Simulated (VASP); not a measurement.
A run of VASP 6.6.1 is set up as follows.

Contents of INCAR:

```
SYSTEM = ZnF2
PREC = Accurate
ENCUT = 520
EDIFF = 1E-6
ISMEAR = 0
SIGMA = 0.05
LREAL = .False.
LASPH = .True.
NELM = 100
ALGO = Fast
ISIF = 2
LWAVE = .False.
LCHARG = .False.
GGA = PS
NBANDS = 35
```

Contents of KPOINTS:

```
regular mesh
0
Gamma
  6 6 8
  0 0 0
```

File POSCAR:

```
ZnF2
1.0
    4.7172008241      0.0000000000      0.0000000000
    0.0000000000      4.7172008241      0.0000000000
    0.0000000000      0.0000000000      3.1285986221
Zn F
2 4
Direct
   -0.0164218187      0.0315639298      0.0347649172
    0.4835781813      0.5315639298      0.5347649172
    0.3120445000      0.2880516257     -0.0173824586
    0.2043773188      0.7880516257      0.4826175414
    0.7043773188      0.6803844445     -0.0173824586
    0.8120445000      0.1803844445      0.4826175414
```

Potentials or basis: VASP PAW PBE potentials, release 64 (Zn, F).

The run is started by

```console
$ cat potpaw_PBE.64/Zn/POTCAR potpaw_PBE.64/F/POTCAR > POTCAR
$ mpirun -np 1 vasp_std > vasp.out
```

Task: Estimate the largest force.

Result: 3.085 eV/Å.

Task: What does it give for the band gap on the k mesh?

Result: 3.46 eV, indirect (least direct gap 3.48 eV).

Task: Estimate the pressure.

Result: 7.1 GPa.

Forces on the atoms (eV/Å):
```
Zn   1.226 -1.605 -2.332
Zn   1.105 -1.780 -1.137
F    0.170  0.056  0.375
F   -1.682  1.555 -0.070
F    0.683  0.470  0.945
F   -1.502  1.305  2.220
```

Caveat: the PAW data sets were made with another functional, which shifts forces and pressure a little. A k mesh can miss the band edges.

Cost: the PBEsol single point behind this (6 atoms in its input) took 3.7 min of wall time on one MPI rank of Intel Xeon Platinum 8488C (Sapphire Rapids). The host was shared with other jobs.
